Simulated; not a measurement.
A 6-atom cell of BAsO4 started from a crystallographic database, relaxed with r2SCAN: the symmetry is I-4 (No. 82, tetragonal); conventional cell a = 4.485 Å, c = 6.813 Å, 11.42 Å³ an atom. B is surrounded by 4 O at 1.47 Å; As is surrounded by 4 O at 1.69 Å; O is surrounded by 1 B at 1.47 Å and 1 As at 1.69 Å. The primitive cell holds 6 atoms in 68.53 Å³. (Simulation; spin polarisation is off.)

Computed values: PBE gives a gap of 4.86 eV and PBE0 (25 % exact exchange) 7.63 eV; one over PBE's mean ε∞ is 0.335. HSE06 (4×4×4) gives a least gap of 6.86 eV and a least direct gap of 7.30 eV. PBEsol's static dielectric constant, on its own cell and averaged over directions, is 5.7.

**Question.** What is the density?

**Answer.** The cell holds 1 B, 1 As, 4 O: M = 1×10.810 + 1×74.922 + 4×15.999 = 149.73 u in V = 68.53 Å³. ρ = 1.66054 × M/V = 1.66054 × 149.73/68.53 = 3.628 g/cm³, for the static r2SCAN lattice.

**Question.** Taking the gap as linear in the share of unscreened exchange, estimate the gap of the hybrid whose share is 1/ε∞.

**Answer.** The slope is (7.63 − 4.86)/0.25 = 11.08 eV per unit share, so E_g ≈ 4.86 + 11.08 × 0.335 = 8.57 eV. The run with that share gives 8.59 eV (4×4×4 mesh), +0.02 eV from the straight line.

**Question.** At what wavelength does absorption set in by HSE06, excitons left aside?

**Answer.** λ = 1239.84 eV nm/E: 181 nm for the least gap, where it needs phonons and is weak, and 170 nm for direct transitions. That lies in the ultraviolet, so by this gap the crystal is transparent to visible light.

**Question.** As a gate dielectric 3 nm thick, what equivalent oxide thickness and capacitance would it have, with 3.9 for amorphous SiO₂?

**Answer.** EOT = t × 3.9/κ = 3 × 3.9/5.7 = 2.05 nm; C/A = ε₀κ/t = 8.854 × 5.7/3 = 16.8 fF/µm². This takes the ideal crystal's mean κ, without interface layers; the tensor is anisotropic (5.4, 5.4, 6.4), so an oriented film differs.

Spin-orbit coupling is left out.

The meshes of the hybrids are coarse, so their gaps aren't converged to the digits shown.

Cost: 10 timed runs behind this needed 5.1 s to 1.7 min of wall time each (median 49 s), on 2 threads of AMD EPYC 7R13 (Zen 3), plus one NVIDIA H100 GPU for 3 of the runs. Among them: PBE band structure (6 atoms), 7.2 s on 2 threads; PBEsol relaxation (6 atoms), 28 s on 2 threads; PBE relaxation (6 atoms), 40 s on 2 threads; PBE0 single point (6 atoms), 63 s on one NVIDIA H100 GPU, with 2 threads; r2SCAN relaxation (6 atoms), 75 s on 2 threads; PBEsol phonon run, 92 s on 2 threads. Each time covers all that its run computed. The hosts were shared, so the times are rough. The program was a development build.
